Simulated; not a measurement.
**How long does this run take?**

```yaml
crystal:
  lattice:
    - [8.61841547, 0.0, 0.0]
    - [0.0, 8.61841547, 0.0]
    - [0.0, 0.0, 4.63387087]
  atoms:
    - { symbol: As, position: [0.59787736, 0.59787736, 0.5] }
    - { symbol: As, position: [0.21586781, 0.21586781, 0.5] }
    - { symbol: As, position: [0.78413219, 0.78413219, 0.0] }
    - { symbol: As, position: [0.71586781, 0.28413219, 0.75] }
    - { symbol: As, position: [0.90212264, 0.09787736, 0.25] }
    - { symbol: As, position: [0.40212264, 0.40212264, 0.0] }
    - { symbol: As, position: [0.28413219, 0.71586781, 0.25] }
    - { symbol: As, position: [0.09787736, 0.90212264, 0.75] }
    - { symbol: O, position: [0.75531984, 0.97642889, 0.0739522] }
    - { symbol: O, position: [0.24468016, 0.02357111, 0.5739522] }
    - { symbol: O, position: [0.34504053, 0.2356365, 0.22961837] }
    - { symbol: O, position: [0.44405159, 0.55594841, 0.75] }
    - { symbol: O, position: [0.94405159, 0.94405159, 0.5] }
    - { symbol: O, position: [0.7643635, 0.65495947, 0.27038163] }
    - { symbol: O, position: [0.55594841, 0.44405159, 0.25] }
    - { symbol: O, position: [0.47642889, 0.74468016, 0.3239522] }
    - { symbol: O, position: [0.2643635, 0.84504053, 0.97961837] }
    - { symbol: O, position: [0.7356365, 0.15495947, 0.47961837] }
    - { symbol: O, position: [0.74468016, 0.47642889, 0.6760478] }
    - { symbol: O, position: [0.05594841, 0.05594841, 0.0] }
    - { symbol: O, position: [0.2356365, 0.34504053, 0.77038163] }
    - { symbol: O, position: [0.84504053, 0.2643635, 0.02038163] }
    - { symbol: O, position: [0.02357111, 0.24468016, 0.4260478] }
    - { symbol: O, position: [0.65495947, 0.7643635, 0.72961837] }
    - { symbol: O, position: [0.15495947, 0.7356365, 0.52038163] }
    - { symbol: O, position: [0.52357111, 0.25531984, 0.8239522] }
    - { symbol: O, position: [0.25531984, 0.52357111, 0.1760478] }
    - { symbol: O, position: [0.97642889, 0.75531984, 0.9260478] }
kpoints:
  mp_grid: { grid: [3, 3, 5] }
scf:
  occupations: { method: fermi_dirac, width: 0.02 }
hamiltonian:
  xc: r2scan
  pseudopotentials: { kind: paw }
output:
  forces: true
  stress: true
  populations: true
  efg:
    quadrupole_moments_barn: { As: 0.311, O: -0.02558 }
    contact_densities: true
  write_density: true
  write_potential: true
  elf: true
  volumetric_format: npy
```

```sh
dft run input.yaml --threads 1 --pin off --max-ram 2560MiB --backend cpu --events-out ev --progress --plain --runs-dir out
```

It runs on 1 thread of Intel Xeon 6975P-C (Granite Rapids) (x86_64; 48 cores open to the job, memory cap 2.5 GiB, no GPU), a shared host with a load of 0.5 a core.

Task: How much time and memory should be set aside?

Result: About 72 s of wall time (72 s of CPU time) and 1.4 GiB. The run holds 240 valence electrons in 148 bands, about 8737 plane waves a k-point and 9 irreducible k-points, and took 8 SCF iterations. Times on a shared host vary by tens of per cent.
